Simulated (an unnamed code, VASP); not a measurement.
Al2O3: VASP beside the unnamed code

```
Al O
1.0
     2.39880    1.38495    4.46271
    -2.39880    1.38495    4.46271
     0.00000   -2.76990    4.46271
Al O
4 6
Direct
  0.69320 0.69320 0.69320
  0.30680 0.30680 0.30680
  0.50000 0.50000 0.50000
  0.00000 0.00000 0.00000
  0.10797 0.39604 0.72036
  0.27964 0.89203 0.60396
  0.60396 0.27964 0.89203
  0.39604 0.72036 0.10797
  0.72036 0.10797 0.39604
  0.89203 0.60396 0.27964
```

Measurements of this composition are mostly on another form, of space group No. 167.

Alike in both runs: task band structure; functional BLYP; k mesh 7 × 7 × 7; occupations fermi-dirac, width 0.05 eV; no spin polarisation.

|  | VASP | unnamed code |
| --- | --- | --- |
| version | VASP 6.6.1 | unnamed code |
| potentials or method | VASP PAW PBE potentials, release 64 (Al, O) | unnamed-code PAW |
| plane-wave cutoff (eV) | 520 | 420 |
| valence electrons in the cell | 48 | 48 |

```tsv
	VASP	unnamed code	unnamed code less VASP
gap on the k mesh at the Fermi level (eV)	6.31	6.30	-0.003
least direct gap on the mesh (eV)	6.32	6.32	-0.003
gap along the band path (eV)	6.30	6.30	-0.001
pressure (GPa)	12.2	11.6	-0.63
largest component of the traceless stress (GPa)	0.76	0.55	-0.210
rms of the force components (eV/Å)	0.118	0.115	-0.0028
```

Atom by atom the forces differ by 0.012 eV/Å (rms over components).

Caveats: the PAW data sets were made with another functional, which shifts forces and pressure a little (VASP); the pressure holds a Pulay correction of +1.0 GPa for the finite cutoff (unnamed code); the PAW data sets come from PBE, with cores solved anew for the run's functional, which leaves a small shift of forces and pressure (unnamed code).

How long it took:

|  | VASP | unnamed code |
| --- | --- | --- |
| wall time | not given | 8 s |
| run on | 1 core | 4 threads |
| processor | Intel Xeon Platinum 8175M (Skylake/Cascade Lake) | Arm Neoverse V1 |
| launch command | `mpirun -np 1 vasp_std > vasp.out` | `dft run input.yaml --threads 4 --pin off --max-ram 11264MiB --backend cpu --events-out ev --progress --plain --runs-dir out` |

Each run was timed once on a shared host, so it is rough. A run may also have computed things that aren't shown. The unnamed code was a development build. These times show the scale of the cost.
